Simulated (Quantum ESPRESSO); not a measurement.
Crystal: CuPt.

```
Pt Cu
1.0
     1.36230    0.78652    4.24445
    -1.36230    0.78652    4.24445
     0.00000   -1.57305    4.24445
Pt Cu
1 1
Direct
  0.50000 0.50000 0.50000
  0.00000 0.00000 0.00000
```

The cell comes from a database or a generator and needn't be the stable form of this composition.

```yaml
Program: Quantum ESPRESSO 7.5
Task: single point
Functional: PBE
Potentials_or_basis: SSSP 1.3 efficiency PBE
Cutoff: 748 eV
Density_cutoff: 5987 eV
k_mesh: 11 × 11 × 11
Occupations: fermi-dirac, width 0.05 eV
Spin: no spin polarisation
```

On this cell: pressure 5.0 GPa; largest force under 0.003 eV/Å; band gap on the k mesh none (metal or under the smearing width).

The same run follows on a disturbed copy (atoms moved at random, drawn with an rms of 0.05 Å):

```
Pt Cu
1.0
     1.36230    0.78652    4.24445
    -1.36230    0.78652    4.24445
     0.00000   -1.57305    4.24445
Pt Cu
1 1
Direct
  0.50287 0.50280 0.48886
  0.99536 0.98498 0.01210
```

Problem. What changes?

Solution. The energy (extrapolated to zero smearing) moves by +2.2 meV/atom; pressure 5.1 GPa; largest force 0.168 eV/Å; band gap on the k mesh none (metal or under the smearing width).

Forces in eV/Å, atoms in the order of the input:
```
Pt   0.033 -0.133 -0.097
Cu  -0.033  0.133  0.097
```

Stress tensor (GPa, compression positive):
```
4.87 0.01 0.04
0.01 4.91 0.15
0.04 0.15 5.46
```

Of two timed runs behind this (PBE single point; inputs of 2 atoms), the shorter took 2.4 min of wall time and the longer 10 min, on one thread of Arm Neoverse V2. Launch command of the longer: `OMP_NUM_THREADS=1 pw.x -in pw.in > pw.out`. The hosts were shared with other jobs, which can slow a run.
